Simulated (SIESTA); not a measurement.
Ti2SnC:

```xyz
8
Lattice="3.1702 0.0000 0.0000 -1.5851 2.7455 0.0000 0.0000 0.0000 13.6952" Properties=species:S:1:pos:R:3 pbc="T T T"
Sn    1.5851    0.9152    3.4238
Sn    0.0000    1.8303   10.2714
Ti    1.5851    0.9152   12.5812
Ti    1.5851    0.9152    7.9616
Ti    0.0000    1.8303    5.7336
Ti    0.0000    1.8303    1.1140
C     0.0000    0.0000    6.8476
C     0.0000    0.0000    0.0000
```

The cell comes from a database or a generator and needn't be the stable form of this composition.

```yaml
Program: SIESTA 5.4.2
Task: single point
Functional: PBEsol
Potentials_or_basis: PseudoDojo 0.4 standard (PBEsol files)
Basis: DZP (energy shift 0.003 Ry; two zetas on semicore shells)
Grid_cutoff: 800 Ry
Energy_shift: 0.003 Ry
k_mesh: 10 × 10 × 2
Occupations: fermi-dirac, width 0.05 eV
Spin: no spin polarisation
```

On this cell: pressure -3.0 GPa; largest force 0.164 eV/Å; band gap on the k mesh none (metal or under the smearing width).

The same run follows on a disturbed copy (atoms moved at random, drawn with an rms of 0.05 Å):

```
Sn Ti C
1.0
     3.17017    0.00000    0.00000
    -1.58509    2.74545    0.00000
     0.00000    0.00000   13.69520
Sn Ti C
2 4 2
Direct
  0.66754 0.33177 0.25256
  0.34900 0.66744 0.75255
  0.66915 0.32826 0.91811
  0.66255 0.31131 0.58207
  0.32814 0.65487 0.41879
  0.31967 0.65631 0.08036
  0.99752 0.00514 0.49990
  0.99694 0.00267 0.00197
```

**Question.** What changes?

**Answer.** The energy (extrapolated to zero smearing) moves by +9.1 meV/atom; pressure -2.7 GPa; largest force 0.944 eV/Å; band gap on the k mesh none (metal or under the smearing width).

Forces on the atoms (eV/Å):
```
Sn  -0.041 -0.038 -0.354
Sn  -0.084 -0.065 -0.325
Ti  -0.223  0.134  0.512
Ti  -0.290  0.588 -0.110
Ti  -0.098  0.337  0.311
Ti   0.179  0.307  0.320
C    0.426 -0.837  0.089
C    0.132 -0.424 -0.444
```

Stress tensor (GPa, compression positive):
```
-3.40 -0.16  0.23
-0.16 -3.28  0.44
 0.23  0.44 -1.55
```

Caveats: the basis of atomic orbitals isn't converged, which shifts pressures, moduli and gaps.

Of two timed runs behind this (PBEsol single point; inputs of 8 atoms), the shorter needed 4.7 min of wall time and the longer 6.7 min, on one thread of Arm Neoverse V1. Launch command of the longer: `siesta Ti2SnC.fdf > Ti2SnC.out 2>&1`. The hosts were shared, so the times are rough.
